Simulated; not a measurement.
# YC2 (I4/mmm): a series of runs

One crystal, YC2, is run at these levels: PBEsol, PBEsol+D3(BJ), PBEsol+D3(BJ)-ATM, PBEsol+D4; tasks: relaxation of cell and atoms.

Everything below comes from runs of the program. Logs are shortened: lines on timing, memory, paths and dates and some standing lists are left out, and cuts for length are marked.

## (1) The structure

It takes space group I4/mmm (No. 139, tetragonal). Conventional cell: a = 3.677 Å, b = 3.677 Å, c = 6.188 Å, α = 90.00°, β = 90.00°, γ = 90.00°. Y (site symmetry 4/mmm) is surrounded by 10 C at 2.44 to 2.68 Å. Around C (site symmetry 4mm) lie 1 C at 1.30 Å.

## (2) Relaxation of cell and atoms, PBEsol

input.yaml

```yaml
crystal:
  lattice:
    - [-1.83855, 1.83855, 3.0941]
    - [1.83855, -1.83855, 3.0941]
    - [1.83855, 1.83855, -3.0941]
  atoms:
    - { symbol: "Y", position: [0.0, 0.0, 0.0] }
    - { symbol: C, position: [0.6049, 0.6049, 0.0] }
    - { symbol: C, position: [0.3951, 0.3951, 0.0] }
hamiltonian:
  xc: pbesol
  pseudopotentials: { kind: paw }
kpoints:
  mp_grid: { grid: [10, 10, 10] }
scf:
  occupations: { method: fermi_dirac, width: 0.05 }
output:
  forces: true
  stress: true
  eigenvalues: true
relax:
  f_tol: 0.01
  max_steps: 40
  cell: { stress_tol: 0.05 }
```

Potentials or basis: built-in PAW.

Run with:

```bash
$ dft run input.yaml --threads 2 --pin off --max-ram 5632MiB --backend cpu --events-out ev --progress --plain --runs-dir out
```

Standard output:

```text
Warning: RAYON_NUM_THREADS=2 ignored (pool sized by the plan → 2); use --threads N
Engine: dft, x86_64-unknown-linux-gnu
Pseudopotentials: kind: paw
Pseudopotential: Y, paw, valence charge 11, recommended cutoff 420 eV (normal), Y.paw
Pseudopotential: C, paw, valence charge 4, recommended cutoff 420 eV (normal), C.paw
Functional definition: PBEsol
  exchange = pbesol_x
  correlation = pbesol_c
Crystal: 3 atoms, lattice volume = 41.836 Å³
Basis set: ecut = 420 eV, 815 PW (Γ), exchange–correlation on 60×60×60 points (8 copies of the dense FFT grid, shifted against one another)
Bands: 14, of which v1, the nominal top of the filled ones, is band 10 counted from 1 (9 counted from 0)
Symmetry: 16 space group operations
Space group: I4/mmm (ITA 139), of the structure as read, at distance tolerance 3.5e-5 Å
k-points: 102 of 1000
Non-local potential: Y, projectors of the file, l = 0: 3, l = 1: 2, l = 2: 2, l = 3: 1
Non-local potential: C, projectors of the file, l = 0: 2, l = 1: 2, l = 2: 1
PAW form: soft (Blöchl's): semilocal exchange-correlation on the pseudo side does not see the compensation charge
PAW frozen core: Y, regenerated for the run's functional, and the local potential with it (the file was generated under x = pbe(κ = 0.804, μ = 0.2195149727645171), c = pbe(β = 0.06672455060314922))
PAW frozen core: C, regenerated for the run's functional, and the local potential with it (the file was generated under x = pbe(κ = 0.804, μ = 0.2195149727645171), c = pbe(β = 0.06672455060314922))
PAW one-centre angular grid: Y, 590 points (default); XC on 64 Gauss nodes
PAW one-centre angular grid: C, 110 points (default); XC on 64 Gauss nodes
Initial density: superposition of atomic densities (neutral atoms: chi_scale 0, normalization atom), corrected by the library's trained network
Initial wavefunctions: pseudopotential atomic-orbital guess
Functional: x = pbesol(κ = 0.804, μ = 0.12345679012345678), c = pbesol(β = 0.046)
SCF iter   1: F=—  HF=-4289.100109 eV  |F-HF|=—  |Δ(HF+E_count)|=         —  Δρ=6.98e-3  dr2=2.71e-2  ethr=1.77e-3  ⟨swp⟩=5.8  Hψ=7264  notcnv=0
preconditioner: auto → Kerker (q_TF=auto, 2.392 Å⁻¹)  [metal: Δε(μ)=0.056 eV  Ē_g=15.356 eV  σ=0.050 eV  W_gap=0.26  n_scr=10 (ndim 8)  ℏωp=23.7 eV  f_vac=0.000  D(μ)=0.81/eV (n_scr^D=0)]
SCF iter   2: F=—  HF=-4289.093984 eV  |F-HF|=—  |Δ(HF+E_count)|=   6.13e-3  Δρ=2.77e-3  dr2=4.31e-3  ethr=1.42e-4  ⟨swp⟩=1.7  Hψ=2350  notcnv=0  defer=4
SCF iter   3: F=—  HF=-4289.093166 eV  |F-HF|=—  |Δ(HF+E_count)|=   8.18e-4  Δρ=6.04e-4  dr2=1.14e-4  ethr=2.27e-5  ⟨swp⟩=2.0  Hψ=1888  notcnv=0  defer=4
SCF iter   4: F=—  HF=-4289.093177 eV  |F-HF|=—  |Δ(HF+E_count)|=   1.14e-5  Δρ=1.18e-4  dr2=3.46e-6  ethr=5.99e-7  ⟨swp⟩=2.5  Hψ=2366  notcnv=0  defer=4
SCF iter   5: F=—  HF=-4289.093178 eV  |F-HF|=—  |Δ(HF+E_count)|=   1.12e-6  Δρ=4.73e-5  dr2=7.13e-7  ethr=1.82e-8  ⟨swp⟩=2.5  Hψ=2298  notcnv=0  defer=4
SCF iter   6: F=-4289.093179 eV  HF=-4289.093179 eV  |F-HF|=5.84e-9  |Δ(HF+E_count)|=   3.10e-7  Δρ=7.43e-6  dr2=1.86e-8  ethr=5.26e-10  ⟨swp⟩=3.6  Hψ=6015  notcnv=0
SCF 1 converged in 6 iterations: F = -4289.093179 eV  dr2 = 1.86e-8
relax step   1: F+E_penalty+E_count = -4289.09317861 eV  Δ(F+E_penalty+E_count) = +0.000e0 eV  max|allowed force component| = 1.516e-1 eV/Å  Δτ_max = 0.0000 Å  P = -3.567 GPa  Ω = 41.836 Å³  (6 SCF iters, dr2 threshold 1.00e-7 eV, accepted)
Crystal: 3 atoms, lattice volume = 38.745 Å³
[... 73 lines left out ...]
SCF 8 converged in 4 iterations: F = -4289.111847 eV  dr2 = 4.52e-12
relax step   8: F+E_penalty+E_count = -4289.11184733 eV  Δ(F+E_penalty+E_count) = +1.632e-5 eV  max|allowed force component| = 4.378e-5 eV/Å  Δτ_max = 0.0000 Å  P = -0.002 GPa  Ω = 40.372 Å³  stress off target by 1.99e-3 GPa  SCF on the basis re-selected at this cell (its energy is not comparable with the rows above)  (4 SCF iters)
basis re-selected at this cell: Δ(F+E_penalty+E_count) = +1.632e-5 eV, ΔP = -0.001 GPa vs the last step (what re-selecting the basis moved, of the pressure what is left beyond the Pulay correction that the steps carried, after the strain that the cell walked since its last selection, with what the two solves' SCF thresholds leave and, on support functions, any second-order correction that the steps lacked; it is no measure of the basis error at this ecutwfc). This SCF's stress stands 1.99e-3 GPa from its target on what of the cell is left free (relax.cell.stress_tol is 5.00e-2 GPa) and its largest allowed force component is 4.38e-5 eV/Å (relax.f_tol is 1.00e-2 eV/Å): within both
SCF converged after 4 iterations
Free energy (F): -4289.111847 eV
Harris-Foulkes:  -4289.111847 eV  (|F-HF|=9.09e-13)
Internal energy: -4289.105331 eV  (E = F + TS)
E sigma→0 (E₀):  -4289.108589 eV
Entropy (-TS):   -0.006517 eV (-2.172 meV/atom)
Fermi energy:    11.144943 eV
--- Per-component energies (eV) ---
  E_band       = -77.044082
  E_kinetic    = 481.411273
  E_local      = -693.660949  (includes V_loc(G=0)·N_el)
  E_nonlocal   = 106.717140
  E_hartree    = 206.559603
  E_xc         = -267.730717
  E_vxc        = -317.601211  (∫ρ·V_xc dr)
  E_paw        = -2963.276630  (= ΣΔE_a)
  E_vpaw       = -67.029514  (= ΣTr[D̂ρ^β])
  E_aug_tail   = 0.000018  (compensation charges beyond the density's cutoff)
  E_ewald      = -1159.316042
  E_core_change = 0.190974  (= ΣΔE_core)
  E_smearing   = -0.006517  (= −TS)
  E_closure    = 0.000000  (closes the sum)
  Σ components = -4289.111847   (vs F -4289.111847, Δ=0.00e0)
--- Forces (eV/Å), atoms counted from 1 ---
  atom   1  Y      0.00000000     0.00000000     0.00000000
  atom   2  C      0.00000000     0.00000000     0.00004378
  atom   3  C      0.00000000    -0.00000000    -0.00004378
  max |Σ_I F_I| component: 2.78e-17 eV/Å
--- Stress (GPa, compression-positive) ---
       -0.001991       0.000000       0.000000
        0.000000      -0.001991       0.000000
       -0.000000      -0.000000      -0.000673
  P = ⅓ Tr σ = -0.0016 GPa (-0.016 kbar)
--- Band table (eV; the first three rows and the last of 102) ---
  k-point 0: bands = ["-31.1389", "-11.1413", "-11.1413", "-10.9669", "-4.4060", "5.3441", "6.4916", "7.9859", "7.9859", "10.6375", "10.6375", "11.5816", "13.8858", "14.2984"]
  k-point 1: bands = ["-31.1331", "-11.2065", "-11.1674", "-10.9762", "-4.2482", "5.3566", "6.2842", "7.3733", "7.8184", "10.2962", "11.2482", "12.1439", "14.1724", "15.3129"]
  k-point 2: bands = ["-31.1179", "-11.3460", "-11.2354", "-11.0006", "-3.9445", "5.2476", "5.9364", "6.7848", "7.5623", "9.5642", "12.7515", "13.4928", "14.5583", "16.8887"]
  k-point 101: bands = ["-31.1118", "-11.3267", "-11.2185", "-11.2185", "-4.0345", "4.0342", "7.2831", "7.2831", "8.5271", "10.2701", "14.9479", "15.2054", "15.2054", "15.5330"]
--- Relaxed structure (6 steps of the walk, 5 accepted, 2 SCFs on fresh bases) ---
  F+E_penalty+E_count = -4289.11184733 eV   max|allowed force component| = 4.378e-5 eV/Å   (the final SCF, on the basis selected at the relaxed cell)
  cell:  # Å, volume = 40.3721 Å³
    - [-1.8110928860871138, 1.8110928860871138, 3.077086254963594]
    - [1.8110928860871138, -1.8110928860871138, 3.077086254963594]
    - [1.8110928860871138, 1.8110928860871138, -3.077086254963594]
  atoms:
    - { symbol: Y, position: [5.1101391946221104e-20, 5.110139194622107e-20, -2.0186709618972757e-35] }
    - { symbol: C, position: [0.6055866073066949, 0.6055866073066949, 2.451035455961174e-35] }
    - { symbol: C, position: [0.39441339269330505, 0.39441339269330505, -1.0247426675124575e-35] }
```

Run time: 7.4 s. Hardware: 2 threads of Intel Xeon 6975P-C (Granite Rapids), shared host; peak memory 0.44 GiB.

Results:

| Item | Value |
| --- | --- |
| Free energy | -4289.1118 eV |
| Relaxed volume | 13.46 Å³/atom |
| Relaxed cell | a = 4.004 Å, b = 4.004 Å, c = 4.004 Å, α = 126.21°, β = 126.21°, γ = 79.55° |
| Space group after relaxing (to 0.05 Å) | I4/mmm (No. 139) |
| Energy gained by relaxing | 6.2 meV/atom |
| Ionic steps | 7 |
| Pressure after relaxing | 0.0 GPa |
| Band gap on the k mesh | none (metal or under the smearing width) |

The path:
```csv
step,energy change (eV),largest force (eV/Å),volume (Å³)
1,0.0000,0.1516,41.84
2,-0.0202,0.0148,40.50
3,-0.0205,0.0011,40.39
4,-0.0205,0.0004,40.39
5,-0.0186,0.0018,40.39
6,-0.0187,0.0000,40.37
7,-0.0187,0.0000,40.37
```

Final structure:
```xyz
3
Lattice="-1.8111 1.8111 3.0771 1.8111 -1.8111 3.0771 1.8111 1.8111 -3.0771" Properties=species:S:1:pos:R:3 pbc="T T T"
Y     0.0000    0.0000    0.0000
C     0.0000    0.0000    3.7269
C     0.0000    0.0000    2.4273
```

Caveat: the plane-wave basis is chosen anew once the cell has moved, so the energies of steps on either side of that aren't comparable; the PAW data sets come from PBE, with cores solved anew for the run's functional, which leaves a small shift of forces and pressure.

## (3) Relaxation of cell and atoms, PBEsol+D3(BJ)

input.yaml: that of step 2 with these lines changed.

```diff
@@ -12,2 +12,3 @@
   pseudopotentials: { kind: paw }
+  dispersion: d3bj
 kpoints:
```

Potentials or basis: built-in PAW.

Run with:

```bash
$ dft run input.yaml --threads 2 --pin off --max-ram 5632MiB --backend cpu --events-out ev --progress --plain --runs-dir out
```

Wall time 7.3 s (2 threads of Intel Xeon 6975P-C (Granite Rapids), shared host); peak memory 0.45 GiB.

Results (log left out):

* Free energy: -4289.8066 eV
* Relaxed volume: 13.14 Å³/atom
* Relaxed cell: a = 3.977 Å, b = 3.977 Å, c = 3.977 Å, α = 126.37°, β = 126.37°, γ = 79.28°
* Space group after relaxing (to 0.05 Å): I4/mmm (No. 139)
* Energy gained by relaxing: 17.5 meV/atom
* Ionic steps: 7
* Pressure after relaxing: 0.0 GPa
* Band gap on the k mesh: none (metal or under the smearing width)

The path:
```
step  energy change (eV)  largest force (eV/Å)  volume (Å³)
   1              0.0000                0.1505        41.84
   2             -0.0541                0.0013        39.71
   3             -0.0553                0.0058        39.42
   4             -0.0553                0.0018        39.45
   5             -0.0525                0.0001        39.45
   6             -0.0525                0.0004        39.42
   7             -0.0525                0.0004        39.42
```

Final structure:
```cif
data_structure
_symmetry_space_group_name_H-M 'P 1'
_symmetry_Int_Tables_number 1
_cell_length_a 3.9765
_cell_length_b 3.9765
_cell_length_c 3.9765
_cell_angle_alpha 126.370
_cell_angle_beta 126.370
_cell_angle_gamma 79.281
_cell_volume 39.42
loop_
_atom_site_label
_atom_site_type_symbol
_atom_site_fract_x
_atom_site_fract_y
_atom_site_fract_z
_atom_site_occupancy
Y1 Y 0.00000 0.00000 0.00000 1
C1 C 0.60600 0.60600 0.00000 1
C2 C 0.39400 0.39400 0.00000 1
```

Levels at points of the mesh, in eV from the Fermi level:
| k point | band 8 | band 9 | band 10 | band 11 | band 12 | band 13 |
| --- | --- | --- | --- | --- | --- | --- |
| (0.00, 0.00, 0.00) | -3.12 | -3.12 | -0.52 | -0.52 | 0.44 | 2.92 |
| (0.00, 0.00, -0.50) | -3.91 | -3.64 | -3.02 | 2.59 | 4.67 | 5.78 |
| (0.00, -0.50, 0.00) | -4.92 | -3.06 | 2.08 | 3.07 | 3.58 | 3.94 |
| (-0.50, -0.50, -0.50) | -3.83 | -2.56 | -0.89 | 3.94 | 4.11 | 4.11 |

Caveat: the plane-wave basis is chosen anew once the cell has moved, so the energies of steps on either side of that aren't comparable; pairwise dispersion overbinds metals, which lowers pressure and volume; the PAW data sets come from PBE, with cores solved anew for the run's functional, which leaves a small shift of forces and pressure.

## (4) Relaxation of cell and atoms, PBEsol+D3(BJ)-ATM

input.yaml: that of step 3 with these lines changed.

```diff
@@ -12,3 +12,3 @@
   pseudopotentials: { kind: paw }
-  dispersion: d3bj
+  dispersion: d3bjatm
 kpoints:
```

Run with:

```bash
$ dft run input.yaml --threads 2 --pin off --max-ram 5632MiB --backend cpu --events-out ev --progress --plain --runs-dir out
```

It took 7.9 s on 2 threads of Intel Xeon 6975P-C (Granite Rapids), shared host; peak memory 0.45 GiB.

It converged, with:

```yaml
Free_energy: -4289.7605 eV
Relaxed_volume: 13.18 Å³/atom
Relaxed_cell: a = 3.980 Å, b = 3.980 Å, c = 3.980 Å, α = 126.35°, β = 126.35°, γ = 79.31°
Space_group_after_relaxing_to_0.05_Å: I4/mmm (No. 139)
Energy_gained_by_relaxing: 15.8 meV/atom
Ionic_steps: 7
Pressure_after_relaxing: 0.0 GPa
Band_gap_on_the_k_mesh: none (metal or under the smearing width)
```

The path:
```
step  energy change (eV)  largest force (eV/Å)  volume (Å³)
   1              0.0000                0.1506        41.84
   2             -0.0490                0.0026        39.83
   3             -0.0502                0.0052        39.53
   4             -0.0502                0.0016        39.56
   5             -0.0475                0.0003        39.56
   6             -0.0476                0.0006        39.53
   7             -0.0475                0.0006        39.53
```

Final structure:
```
Y C
1.0
    -1.79596    1.79596    3.06405
     1.79596   -1.79596    3.06405
     1.79596    1.79596   -3.06405
Y C
1 2
Cartesian
  0.0000 0.0000 0.0000
  0.0000 0.0000 3.7133
  0.0000 0.0000 2.4148
```

Levels at points of the mesh, in eV from the Fermi level:
```csv
k point,band 6,band 7,band 8,band 9,band 10,band 11,band 12,band 13,band 14
"(0.00, 0.00, 0.00)",-5.84,-4.61,-3.12,-3.12,-0.52,-0.52,0.44,2.90,3.26
"(0.00, 0.00, -0.50)",-5.46,-5.00,-3.91,-3.65,-3.01,2.59,4.64,5.75,6.57
"(0.00, -0.50, 0.00)",-7.63,-5.46,-4.91,-3.07,2.07,3.06,3.57,3.93,4.08
"(-0.50, -0.50, -0.50)",-7.10,-3.83,-3.83,-2.57,-0.89,3.92,4.11,4.11,4.62
```

Caveat: the plane-wave basis is chosen anew once the cell has moved, so the energies of steps on either side of that aren't comparable; pairwise dispersion overbinds metals, which lowers pressure and volume; the PAW data sets come from PBE, with cores solved anew for the run's functional, which leaves a small shift of forces and pressure.

## (5) Relaxation of cell and atoms, PBEsol+D4

input.yaml: that of step 4 with these lines changed.

```diff
@@ -12,3 +12,3 @@
   pseudopotentials: { kind: paw }
-  dispersion: d3bjatm
+  dispersion: d4
 kpoints:
```

Run with:

```bash
$ dft run input.yaml --threads 2 --pin off --max-ram 5632MiB --backend cpu --events-out ev --progress --plain --runs-dir out
```

It took 7.9 s on 2 threads of Intel Xeon 6975P-C (Granite Rapids), shared host; peak memory 0.45 GiB.

Results (log left out):

* Free energy: -4289.5136 eV
* Relaxed volume: 13.27 Å³/atom
* Relaxed cell: a = 3.988 Å, b = 3.988 Å, c = 3.988 Å, α = 126.30°, β = 126.30°, γ = 79.39°
* Space group after relaxing (to 0.05 Å): I4/mmm (No. 139)
* Energy gained by relaxing: 12.0 meV/atom
* Ionic steps: 7
* Pressure after relaxing: 0.0 GPa
* Band gap on the k mesh: none (metal or under the smearing width)

Forces on the atoms (eV/Å):
```
Y    0.000  0.000  0.000
C    0.000  0.000  0.002
C    0.000  0.000 -0.002
```

Step by step:
```
step  energy change (eV)  largest force (eV/Å)  volume (Å³)
   1              0.0000                0.1560        41.84
   2             -0.0377                0.0078        40.04
   3             -0.0385                0.0028        39.82
   4             -0.0385                0.0008        39.84
   5             -0.0361                0.0010        39.84
   6             -0.0361                0.0021        39.81
   7             -0.0361                0.0021        39.81
```

Final structure:
```
Y C
1.0
    -1.80107    1.80107    3.06848
     1.80107   -1.80107    3.06848
     1.80107    1.80107   -3.06848
Y C
1 2
Direct
  0.00000 0.00000 0.00000
  0.60583 0.60583 0.00000
  0.39417 0.39417 0.00000
```

Levels at points of the mesh, in eV from the Fermi level:
```
              k point  band 6  band 7  band 8  band 9  band 10  band 11  band 12  band 13  band 14
   (0.00, 0.00, 0.00)   -5.83   -4.62   -3.13   -3.13    -0.51    -0.51     0.44     2.85     3.23
  (0.00, 0.00, -0.50)   -5.47   -5.01   -3.92   -3.67    -2.99     2.59     4.58     5.69     6.49
  (0.00, -0.50, 0.00)   -7.61   -5.45   -4.90   -3.08     2.06     3.05     3.53     3.89     4.03
(-0.50, -0.50, -0.50)   -7.11   -3.84   -3.84   -2.59    -0.88     3.88     4.09     4.09     4.54
```

Caveat: the plane-wave basis is chosen anew once the cell has moved, so the energies of steps on either side of that aren't comparable; pairwise dispersion overbinds metals, which lowers pressure and volume; the PAW data sets come from PBE, with cores solved anew for the run's functional, which leaves a small shift of forces and pressure.

## (6) Overview

| level | gap on the mesh (eV) | pressure (GPa) | relaxed volume (Å³/atom) |
| --- | --- | --- | --- |
| PBEsol | none | 0.0 | 13.46 |
| PBEsol+D3(BJ) | none | 0.0 | 13.14 |
| PBEsol+D3(BJ)-ATM | none | 0.0 | 13.18 |
| PBEsol+D4 | none | 0.0 | 13.27 |

Alike in all rows: task relaxation of cell and atoms; potentials or basis built-in PAW; no spin polarisation; cell relaxed; k mesh 10 × 10 × 10; cutoff (eV) 420; smearing fermi-dirac 0.05 eV.

Caveats: the plane-wave basis is chosen anew once the cell has moved, so the energies of steps on either side of that aren't comparable; the PAW data sets come from PBE, with cores solved anew for the run's functional, which leaves a small shift of forces and pressure; pairwise dispersion overbinds metals, which lowers pressure and volume (some runs).

Total energies depend on the potentials used, so only differences within one code and one set of settings carry meaning.
